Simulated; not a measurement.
# Does AlAgO2 in P6_3/mmc form from Ag2O and Al2O3?

Plane-wave DFT with scalar-relativistic PAW potentials, cutoff 420 eV, Γ-centred meshes chosen by cell and gap, Gaussian smearing with energies taken to zero width. Every cell was relaxed (cell and atoms) in a run of its own, within the symmetry of its start. Functional: PBE.

The ternary relaxed to P6_3/mmc, 8 atoms in the computed cell, a = 2.917 Å, c = 12.353 Å; sites (symmetry × multiplicity) Al -3m. × 2, Ag -6m2 × 2, O 3m. × 4.

Total energies hold large constants for each element; a whole number of eV per atom of each element is taken off below, which cancels in a balanced reaction.

| compound | lowest structure computed | structures tried | V (Å³/atom) | gap on mesh (eV) | E (eV per formula unit, common shift removed) |
| --- | --- | --- | --- | --- | --- |
| AlAgO2 | P6_3/mmc | 1 | 11.38 | 1.45 | -6.7581 |
| Ag2O | Pn-3m | 4 | 18.56 | 0.00 | 0.6569 |
| Al2O3 | R-3c | 5 | 8.76 | 5.85 | -13.8044 |

Q: Balance the reaction and work out its energy at 0 K.

A: The balance is 1/2 Ag2O + 1/2 Al2O3 → AlAgO2. ΔE = -0.184 eV per formula unit, -46 meV/atom, and the volume changes by -8.5 %. The ternary lies below these binaries, so it can form from them; whether it is stable also hangs on other ternaries and on other oxidation states, which this balance leaves out. Against the elements it is bound by 1.94 eV/atom, 42 times the size of this reaction energy: most of the binding is already in the binaries, and stability is decided by the small rest. A lower form of a binary that wasn't tried would raise the value, and a lower form of the ternary would lower it.

Time and hardware: 6 timed runs behind this needed 1.9 to 39 s of wall time each (median 12 s), on 1 to 8 threads of various Arm Neoverse and Intel Xeon processors (where recorded). Some hosts were shared, and the program was a development build.
